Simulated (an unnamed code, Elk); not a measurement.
TlBr: strain and displacement

```yaml
crystal:
  lattice:
    - [3.97000, 0.00000, 0.00000]
    - [0.00000, 3.97000, 0.00000]
    - [0.00000, 0.00000, 3.97000]
  atoms:
    - { symbol: Tl, position: [0.00000, 0.00000, 0.00000] }
    - { symbol: Br, position: [0.50000, 0.50000, 0.50000] }
```

Atom numbers follow the list: Tl1, Br2.

The conventional cell has a = 3.970 Å, b = 3.970 Å, c = 3.970 Å, α = 90.00°, β = 90.00°, γ = 90.00°. Tl (atom 1) is surrounded by 8 Br at 3.44 Å. Around Br (atom 2) lie 8 Tl at 3.44 Å.

The cell is COD entry 9008793, as deposited and not checked against the literature; nothing was relaxed. It is an old determination, and later ones may differ.

No spin–orbit coupling, which matters for the heavy atoms here.

Level of theory: DFT, PBE, all-electron APW+lo, Dirac cores, scalar-relativistic bands in Elk 11.2.3 with local patches.

Sampling and basis: a Γ-centred 6×6×6 k mesh, Fermi–Dirac smearing of 0.0136 eV, R·Kmax = 8 on the mean sphere radius, lmax = 10, no spin polarisation; the unnamed code's LAPW agrees with Elk's plain run of this crystal within 0.15 eV in the gap (where the two part, Elk's levels and gaps are left out).

x, y and z are the Cartesian axes of the cell as listed; fractional coordinates follow a strain, and an engineering shear is twice the off-diagonal strain component.

Vzz stands for the principal value of largest size of the field-gradient tensor, whatever its axis.

Spin–orbit coupling is left out, which moves gradients at and beside heavy atoms by some per cent and at worst by a factor of two.

Question: One change gave: Vzz in 10²¹ V/m²: Tl1 0 → 1.31 (η = 0.00), Br2 0 → -0.37 (η = 0.00); gap on the k mesh 1.84 → 1.84 eV. Which change was it?
A. z strained by -1.5 % at fixed volume
B. equal xy, yz and zx engineering shear strains of +1 %
C. atom 2 (Br) moved by (0.0000, 0.0000, 0.1000) Å

Answer: B. For z strained by -1.5 % at fixed volume: Vzz in 10²¹ V/m²: Tl1 0 → 0.37 (η = 0.00), Br2 0 → -1.27 (η = 0.00); gap on the k mesh 1.84 → 1.73 eV. For atom 2 (Br) moved by (0.0000, 0.0000, 0.1000) Å: Vzz in 10²¹ V/m²: Tl1 0 → 0.17 (η = 0.00), Br2 0 → -0.16 (η = 0.00); gap on the k mesh 1.84 → 1.85 eV.

Wall time of the runs with 2 atoms in the input: unnamed code, 15 s. They ran on one thread of Arm Neoverse V2 or Intel Xeon Platinum 8375C (Ice Lake), where recorded. The times give a sense of scale. Some hosts were shared, so the times are rough. The unnamed code was a development build.
